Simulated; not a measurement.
# Donors, acceptors and traps in MoS₂ (P-6m2)

Plane-wave DFT, PBE+D3(BJ), scalar-relativistic PAW potentials, cutoff 420 eV, no spin-orbit coupling; collinear spin where a cell may carry moments. Host MoS₂ (P-6m2)*, Kohn–Sham gap 1.20 eV. Supercells of the given numbers of host atoms, atoms relaxed at the host's cell, one site and start each; cells this small leave errors of tenths of an eV. Charged cells carry image-charge and alignment terms; levels count from the valence band top. A star marks a structure that wasn't matched here to a measured phase, so it may never have been made and needn't be stable; unstarred phases aren't always the most stable ones.

```csv
defect,host atoms,levels between neighbouring charges (eV)
Cr on a Mo site (a),36,"(+1/0) under the valence top, (0/-1) over the conduction bottom"
"Mo interstitial, started among 6 S",36,"(+3/+2) under the valence top, (+2/+1) 0.08, (+1/0) 0.58"
S on a Mo site (a),36,"(+1/0) under the valence top, (0/-1) 0.66"
W on a Mo site (a),36,"(+1/0) under the valence top, (0/-1) over the conduction bottom"
```

Task: Which charge does each defect take with the Fermi level 0.1 eV inside either band edge, and what does it do to the carriers?

Result: A charge q is lowest where E(q) + qE_F is least, so a level marks the Fermi energy at which two charges cost the same; where a level to a lower charge lies under the one before it, the charge between is skipped.
- Cr on a Mo site (a): 0 near the valence top, 0 near the conduction bottom; neutral across this gap.
- Mo interstitial, started among 6 S: +1 near the valence top, 0 near the conduction bottom; deep donor (the potential alignment is flagged as doubtful, which leaves tenths of an eV).
- S on a Mo site (a): 0 near the valence top, -1 near the conduction bottom; deep acceptor.
- W on a Mo site (a): 0 near the valence top, 0 near the conduction bottom; neutral across this gap.

Only the charges computed compete, so others of either sign may be missing and a defect may be amphoteric. Interstitials started at symmetric sites, while split, bond-centred or paired forms often lie far lower and have other levels. A level outside the gap means that the carrier costs less in a host band than on the defect. Shallow levels can't be resolved in cells this small, and a functional that widens the gap moves the band edges away from deep levels, so a level near an edge here may be deep in the real crystal.

Spin-orbit coupling, left out, matters for the members with heavy elements.

Cost: about 160 core-minutes for the runs cited, on AMD EPYC 9R45 (Zen 5), Intel Xeon Platinum 8488C (Sapphire Rapids), Intel Xeon Processor @ 2.50GHz (Skylake/Cascade Lake) and other processors (shared hosts).